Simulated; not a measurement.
# Gd (Im-3m): a series of runs

The runs below take Gd through band structure, with r2SCAN.

Everything below comes from runs of the program. Logs are shortened: lines on timing, memory, paths and dates and some standing lists are left out, and cuts for length are marked.

### Step 1. Starting point

Symmetry: Im-3m, No. 229, cubic system. The conventional cell has a = 4.050 Å, b = 4.050 Å, c = 4.050 Å, α = 90.00°, β = 90.00°, γ = 90.00°. Around Gd (site symmetry m-3m) lie 8 Gd at 3.51 Å.

This isn't the form of Gd at room conditions, which is hcp.

### Step 2. Band structure, r2SCAN, collinear spin, ferromagnetic start

The input, input.yaml:

```yaml
crystal:
  lattice:
    - [-2.025, 2.025, 2.025]
    - [2.025, -2.025, 2.025]
    - [2.025, 2.025, -2.025]
  atoms:
    - { symbol: Gd, position: [0.0, 0.0, 0.0], spin: 7.0 }
hamiltonian:
  xc: r2scan
  pseudopotentials: { kind: paw }
magnetization:
  spin_polarized: true
kpoints:
  mp_grid: { grid: [9, 9, 9] }
  band_path:
    path:
      - [[0.0, 0.0, 0.0], [0.5, -0.5, 0.5], [0.0, 0.0, 0.5], [0.0, 0.0, 0.0], [0.25, 0.25, 0.25], [0.5, -0.5, 0.5]]
      - [[0.25, 0.25, 0.25], [0.0, 0.0, 0.5]]
    npoints: 14
scf:
  occupations: { method: fermi_dirac, width: 0.05 }
  n_extra_bands: 6
output:
  forces: true
  stress: true
  eigenvalues: true
  fatbands: true
  write_density: true
  write_potential: true
  elf: true
  volumetric_format: npy
```

Potentials or basis: built-in PAW.

Started as:

```bash
> dft run input.yaml --threads 2 --pin off --max-ram 5632MiB --backend cpu --events-out ev --progress --plain --runs-dir out
```

The log of the run:

```text
Warning: the band count 15 (scf.n_extra_bands) hosts the net moment |M| = 7.0000 μB (N_el = 18) but caps the reachable moment at 2·n_bands − N_el = 12.0000 μB, below the 17 bands that the automatic rule leaves for it — a moment growing past the seed, or the majority channel's smearing tail, pins there with fewer empty majority states than that count leaves; raise or omit scf.n_extra_bands unless the cap is intended
Warning: RAYON_NUM_THREADS=2 ignored (pool sized by the plan → 2); use --threads N
Gd: projections on atomic orbitals take those of the free atom [Kr 4d10] 4f7 5s2 5p6 5d1 6s2, of charge +0.00 (hamiltonian.pseudopotentials.projection_atoms); the dataset's partial waves leave at most 2.5e-4 of an orbital's norm unspanned inside its sphere
scf.n_extra_bands = 6 over 9 filled bands (N_el = 18.0): the run solves 15 bands
Engine: dft, aarch64-unknown-linux-gnu
Pseudopotentials: kind: paw
Pseudopotential: Gd, paw, valence charge 18, recommended cutoff 500 eV (meta_gga), Gd.paw
Functional definition: r2SCAN
  parameter k0 = 0.174
  parameter k1 = 0.065
  parameter a1 = 4.9479
  exchange = r2scan_x(k0 = k0, k1 = k1, a1 = a1)
  correlation = r2scan_c
Crystal: 1 atoms, lattice volume = 33.215 Å³
Basis set: ecut = 500 eV, 887 PW (Γ), exchange–correlation on 108×108×108 points (64 copies of the dense FFT grid, shifted against one another)
Bands: 15, of which v1, the nominal top of the filled ones, is band 9 counted from 1 (8 counted from 0)
Symmetry: 48 space group operations
Space group: Im-3m (ITA 229), of the structure as read, at distance tolerance 3.2e-5 Å
Magnetic group: BNS 229.140 (UNI 1642), of the structure as read, at distance tolerance 3.2e-5 Å
k-points: 35 of 729
Non-local potential: Gd, projectors of the file, l = 0: 3, l = 1: 2, l = 2: 2, l = 3: 3
PAW form: soft (Blöchl's): semilocal exchange-correlation on the pseudo side does not see the compensation charge
PAW frozen core: Gd, regenerated for the run's functional (the file was generated under x = pbe(κ = 0.804, μ = 0.2195149727645171), c = pbe(β = 0.06672455060314922))
PAW one-centre angular grid: Gd, 2702 points (default); XC on 224 Gauss nodes
Initial density: superposition of atomic densities (chi_scale 0.1, normalization cell)
Starting moments: Σ|m| = 7 μB on 1 of 1 site
Initial wavefunctions: pseudopotential atomic-orbital guess
Functional: x = r2scan, c = r2scan; τ floored in thin density (d = 2e-4 eV/Å³)
iter 1 solved again at ethr=1.78e-3 eV; its pass at ethr=3.10e-3 eV (dr2=3.20e-1 eV) is discarded
SCF iter   1: F=—  HF=-9345.391186 eV  |F-HF|=—  |Δ(HF+E_count)|=         —  Δρ=4.58e-2 (↑1.77e-2 ↓4.58e-2)  dr2=2.92e-1  dr2_τ=1.69e-2  dr2_m=2.89e-1  M=7.412 μB ∫|m|=7.412 μB  β_m=1.00  ethr=1.78e-3  ⟨swp⟩=2.2  Hψ=6617  notcnv=0
Mixer restart at iter 1: flushing history
preconditioner: auto → Kerker (q_TF=auto, 2.463 Å⁻¹)  [metal: Δε(μ)=0.021 eV  Ē_g=12.315 eV  σ=0.050 eV  W_gap=0.10  n_scr=12 (ndim 8)  ℏωp=25.8 eV  f_vac=0.000  D(μ)=2.41/eV (n_scr^D=18)]
spin=Collinear: Kerker preconditioning applied to the charge; magnetization (m = ρ↑ − ρ↓) channel mixes plain (no charge-response kernel on spin).
SCF iter   2: F=—  HF=-9345.616509 eV  |F-HF|=—  |Δ(HF+E_count)|=   2.25e-1  Δρ=1.88e-2 (↑1.27e-2 ↓1.88e-2)  dr2=2.90e-1  dr2_τ=2.27e-3  dr2_m=6.18e-3  M=7.527 μB ∫|m|=7.527 μB  β_m=1.00  ethr=1.62e-3  ⟨swp⟩=2.3  Hψ=2633  notcnv=0  κ⁻¹=1.0e0(r=1)
SCF iter   3: F=—  HF=-9345.772689 eV  |F-HF|=—  |Δ(HF+E_count)|=   1.56e-1  Δρ=1.64e-2 (↑1.03e-2 ↓1.64e-2)  dr2=2.22e-1  dr2_τ=3.84e-4  dr2_m=4.33e-3  M=7.669 μB ∫|m|=7.669 μB  β_m=1.00  ethr=1.61e-3  ⟨swp⟩=2.0  Hψ=1625  notcnv=0  defer=1  κ⁻¹=3.5e-2(r=2)
[... 10 lines left out ...]
SCF iter  14: F=—  HF=-9346.099254 eV  |F-HF|=—  |Δ(HF+E_count)|=   1.48e-6  Δρ=2.54e-6 (↑2.18e-6 ↓2.54e-6)  dr2=1.58e-9  dr2_τ=2.15e-10  dr2_m=2.87e-10  M=7.995 μB ∫|m|=7.995 μB  β_m=1.00  ethr=2.45e-10  ⟨swp⟩=2.0  Hψ=1691  notcnv=0  defer=2  κ⁻¹=3.1e-8(r=8)
SCF iter  15: F=—  HF=-9346.099255 eV  |F-HF|=—  |Δ(HF+E_count)|=   4.56e-7  Δρ=1.59e-6 (↑1.59e-6 ↓1.50e-6)  dr2=9.96e-10  dr2_τ=6.91e-11  dr2_m=1.14e-10  M=7.995 μB ∫|m|=7.995 μB  β_m=1.00  ethr=8.76e-12  ⟨swp⟩=3.0  Hψ=2188  notcnv=0  defer=2  κ⁻¹=2.2e-8(r=8)
SCF iter  16: F=-9346.099255 eV  HF=-9346.099255 eV  |F-HF|=5.44e-10  |Δ(HF+E_count)|=   1.33e-7  Δρ=7.03e-7 (↑7.03e-7 ↓6.32e-7)  dr2=1.59e-10  dr2_τ=1.15e-11  dr2_m=7.11e-11  M=7.995 μB ∫|m|=7.995 μB  ethr=5.53e-12  ⟨swp⟩=4.5  Hψ=5435  notcnv=0
SCF 1 converged in 16 iterations: F = -9346.099255 eV  dr2 = 1.59e-10
this state was not tested for a lower state beside it, because the mixer in use, unlike msr1, does not test its closes by its own steps (another_mixer; see scf.mixing.algorithm and scf.lower_state_search)
NSCF: frozen V_eff on 86 k-points
SCF converged after 16 iterations
Magnetization: 7.9948 μB (12.9974 up, 5.0026 down)
Absolute magnetization: 7.9948 μB (∫|ρ↑−ρ↓|, with the PAW one-centre terms)
Spin contamination: 0.0078 ħ² per cell (⟨S²⟩ above its minimum at these occupations)
Per-site moments (μB) at R_I (Å): [(7.571973371327632, 1.4468036901973778)]
Free energy (F): -9346.099255 eV
Harris-Foulkes:  -9346.099255 eV  (|F-HF|=5.44e-10)
Internal energy: -9346.084012 eV  (E = F + TS)
E sigma→0 (E₀):  -9346.091634 eV
Entropy (-TS):   -0.015243 eV (-15.243 meV/atom)
Fermi energy:    12.184100 eV
--- Per-component energies (eV) ---
  E_band       = -48.025974
  E_kinetic    = 403.562699
  E_local      = -2115.729238  (includes V_loc(G=0)·N_el)
  E_nonlocal   = 283.592792
  E_hartree    = 871.218443
  E_xc         = -225.506770
  E_vxc        = -283.026530  (∫ρ·V_xc dr)
  E_paw        = -6467.414404  (= ΣΔE_a)
  E_vpaw       = -94.269226  (= ΣTr[D̂ρ^β])
  E_aug_tail   = 0.000000  (compensation charges beyond the density's cutoff)
  E_vtau       = 15.406453  (kinetic-family band-sum trace: ∫τ·v_τ [+ j·A + Jᵃ·Aᵃ] dr)
  E_ewald      = -2096.146859
  E_core_change = 0.339325  (= ΣΔE_core)
  E_smearing   = -0.015243  (= −TS)
  E_closure    = 0.000000  (closes the sum)
  Σ components = -9346.099255   (vs F -9346.099255, Δ=0.00e0)
--- Forces (eV/Å), atoms counted from 1 ---
  atom   1  Gd     0.00000000    -0.00000000     0.00000000
  max |Σ_I F_I| component: 1.36e-31 eV/Å
--- Stress (GPa, compression-positive) ---
        0.357934       0.000000      -0.000000
       -0.000000       0.357934       0.000000
       -0.000000       0.000000       0.357934
  P = ⅓ Tr σ = 0.3579 GPa (3.579 kbar)
--- Band table (eV; the first three rows and the last of 70) ---
  k-point 0 ↑: bands = ["-34.9404", "-11.3316", "-11.3316", "-11.3316", "6.5590", "6.5590", "6.5590", "6.6392", "6.6886", "6.6886", "6.6886", "6.7160", "13.4970", "13.4970", "13.4970"]
  k-point 1 ↑: bands = ["-34.9323", "-11.4196", "-11.3584", "-11.3320", "6.5633", "6.5674", "6.5691", "6.6793", "6.6832", "6.6848", "6.7049", "7.0005", "13.2410", "13.3656", "13.8687"]
  k-point 2 ↑: bands = ["-34.9116", "-11.6351", "-11.4256", "-11.3332", "6.5716", "6.5907", "6.5958", "6.6527", "6.6582", "6.6780", "6.6987", "7.9507", "12.6780", "12.8079", "14.9293"]
  k-point 34 ↓: bands = ["-30.9323", "-8.9896", "-8.9683", "-8.9683", "11.2231", "11.2678", "13.7099", "13.7555", "13.7629", "13.7629", "14.0089", "14.0089", "14.0260", "18.4710", "18.4710"]
```

fatbands.tsv:

```text
# ik	k_distance	band	e_minus_ef_up	e_minus_ef_dn	gd0_l0_5S_up	gd0_l0_5S_dn	gd0_l0_6S_up	gd0_l0_6S_dn	gd0_l1_5P_up	gd0_l1_5P_dn	gd0_l2_5D_up	gd0_l2_5D_dn	gd0_l3_4F_up	gd0_l3_4F_dn
# projection_atom_Gd: [Kr 4d10] 4f7 5s2 5p6 5d1 6s2
# fermi_ev = 12.184100
[... 15 lines left out ...]
0	0.000000	4	-5.625053	-3.977664	0.000000	0.069203	0.000000	0.926976	0.000000	0.000000	0.000000	0.000000	0.999818	0.000000
0	0.000000	5	-5.625053	1.451761	0.000000	0.000000	0.000000	0.000000	0.000000	0.000000	0.000000	0.000000	0.999818	0.984185
[... 1283 lines left out ...]
85	7.208232	13	0.758453	2.672859	0.000000	0.000000	0.000000	0.000000	0.000208	0.001878	0.000000	0.000000	0.000373	0.212258
85	7.208232	14	3.519616	5.139204	0.000122	0.000561	0.040320	0.044777	0.000000	0.000000	0.957710	0.950678	0.000000	0.000000
```

Run time: 7.3 s. Hardware: 2 threads of Arm Neoverse V2, shared host; peak memory 0.43 GiB.

Results:

- Free energy: -9346.0993 eV
- Pressure: 0.4 GPa
- Band gap on the k mesh: none (metal or under the smearing width)
- Net moment: 7.99 μB per cell
- Absolute moment: 7.99 μB per cell
- Site moments: Gd +7.57 μB

Levels at the corners of the path, in eV from the Fermi level:
Spin up:
| point | band 10 | band 11 | band 12 | band 13 | band 14 | band 15 |
| --- | --- | --- | --- | --- | --- | --- |
| Γ | -5.50 | -5.50 | -5.47 | 1.31 | 1.31 | 1.31 |
| H | -5.49 | -5.49 | -2.19 | -2.19 | 5.50 | 5.50 |
| N | -5.50 | -5.48 | -2.69 | -0.40 | 0.76 | 3.52 |
| Γ | -5.50 | -5.50 | -5.47 | 1.31 | 1.31 | 1.31 |
| P | -5.53 | -5.53 | -0.59 | -0.59 | -0.59 | 4.41 |
| H | -5.49 | -5.49 | -2.19 | -2.19 | 5.50 | 5.50 |
| P | -5.53 | -5.53 | -0.59 | -0.59 | -0.59 | 4.41 |
| N | -5.50 | -5.48 | -2.69 | -0.40 | 0.76 | 3.52 |
Spin down:
| point | band 3 | band 4 | band 5 | band 6 | band 7 | band 8 |
| --- | --- | --- | --- | --- | --- | --- |
| Γ | -20.60 | -20.60 | -3.98 | 1.45 | 1.45 | 1.45 |
| H | -21.17 | -21.17 | -1.05 | -1.05 | 1.52 | 1.58 |
| N | -20.86 | -20.61 | -1.25 | 1.22 | 1.40 | 1.44 |
| Γ | -20.60 | -20.60 | -3.98 | 1.45 | 1.45 | 1.45 |
| P | -21.03 | -21.03 | 0.96 | 0.96 | 0.96 | 1.59 |
| H | -21.17 | -21.17 | -1.05 | -1.05 | 1.52 | 1.58 |
| P | -21.03 | -21.03 | 0.96 | 0.96 | 0.96 | 1.59 |
| N | -20.86 | -20.61 | -1.25 | 1.22 | 1.40 | 1.44 |

Caveat: the magnetic or orbital state may not be the lowest; spin-orbit coupling is left out, which moves the levels of the heavy elements; the PAW data sets come from PBE, with cores solved anew for the run's functional, which leaves a small shift of forces and pressure. The state reached can hang on the start; a lower one may exist.

[end of part 1 of 2]
